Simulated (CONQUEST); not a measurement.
## CuI under changes of volume

One of the cells (28.515 Å³/atom); the others are scaled copies at fixed shape and fractional positions:

```
I Cu
1.0
     4.31000    0.00000    0.00000
     0.00000    7.09000    0.00000
     0.00000    0.00000    7.46514
I Cu
4 4
Cartesian
  0.0000 6.2747 2.4884
  2.1550 6.2747 6.2209
  0.0000 2.7296 4.9768
  2.1550 2.7296 1.2442
  0.0000 3.5450 2.4884
  2.1550 3.5450 6.2209
  0.0000 0.0000 4.9768
  2.1550 0.0000 1.2442
```

Measurements of this composition are mostly on another form, of space group No. 216.

- Program: CONQUEST 1.3
- Functional: PBEsol
- Potentials or basis: PseudoDojo NC PBEsol, DZP, grid of 48 × 80 × 80 points
- k mesh: 6 × 4 × 4
- Occupations: fermi-dirac, width 0.05 eV
- Spin: no spin polarisation

```csv
volume (Å³/atom),energy over the lowest point (meV/atom),pressure (GPa),gap on the mesh (eV),largest force (eV/Å)
26.804,0.00,0.4,1.52,0.263
27.374,?,?,?,?
27.945,3.66,-1.4,1.38,0.208
28.515,9.73,-2.1,1.32,0.192
29.085,18.14,-2.7,1.27,0.162
29.655,28.60,-3.2,1.21,0.140
30.226,40.87,-3.7,1.16,0.126
```

Problem. What does the run at 27.374 Å³/atom give?

Solution. Energy over the lowest point 0.26 meV/atom; pressure -0.6 GPa; gap on the mesh 1.45 eV; largest force 0.234 eV/Å.

Worked out: A Birch-Murnaghan fit of order 3 (a polynomial in V^(-2/3)) to the other rows has its minimum at 27.04 Å³/atom with B0 = V·E''(V) = 44 GPa and B' = 5.4 at fixed shape and positions, which overstates the stiffness. It gives 0.29 meV/atom at 27.374 Å³/atom, against the run's 0.26, and -dE/dV = -0.5 GPa, against -0.6. A straight line through the other rows of the gap, of slope -2.98 eV per unit of ln V, gives 1.45 eV, against the run's 1.45.

Energies are extrapolated to zero smearing.

Caveats: spin-orbit coupling is left out, which moves the levels of the heavy elements; the basis of atomic orbitals isn't converged, which shifts pressures, moduli and gaps.

A mesh can miss the band edges.

Cost: 7 timed runs behind this (PBEsol equation of state) took 3 to 3.4 min of wall time each (median 3.1 min), on one thread of Intel Xeon at 2.5 GHz (Skylake/Cascade Lake). Launch command: `OMP_NUM_THREADS=1 Conquest`. The hosts were shared with other jobs.
